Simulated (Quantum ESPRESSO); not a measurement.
**SnS2 (Berndtite-2T): dielectric tensor and Born charges under several settings**

```xyz
3
Lattice="3.6390 0.0000 0.0000 -1.8195 3.1515 0.0000 0.0000 0.0000 5.8680" Properties=species:S:1:pos:R:3 pbc="T T T"
Sn    0.0000    0.0000    0.0000
S     1.8195    1.0505    4.4010
S     0.0000    2.1010    1.4670
```

All runs used Quantum ESPRESSO 7.5; potentials GBRV 1.5 LDA; given cell; no spin polarisation; cutoff 925 eV; occupations smeared at first, fixed for the response.

| level | k mesh (s: shifted) | ε∞ (diagonal) | Born charge of atom 1 (e) | sum of the Born charges (e) |
| --- | --- | --- | --- | --- |
| LDA | 6 × 6 × 4s | 9.56, 9.56, 6.66 | 3.89 | -0.16 |
| LDA | 8 × 8 × 6s | ? | ? | ? |

Q: What stands in the row left open?

A: ε∞ 9.13, 9.13, 6.70; Born charge of atom 1 3.88 e; sum of the Born charges -0.04 e.

For the row left open. Caveat: the mesh is thin for the dielectric tensor, Born charges and intensities, which usually come out too large.

Of two timed runs behind this (inputs of 3 atoms), the shorter took 16 min of wall time and the longer 34 min, on one thread of Intel Xeon at 2.5 GHz (Skylake/Cascade Lake). The hosts were shared, so the times are rough.
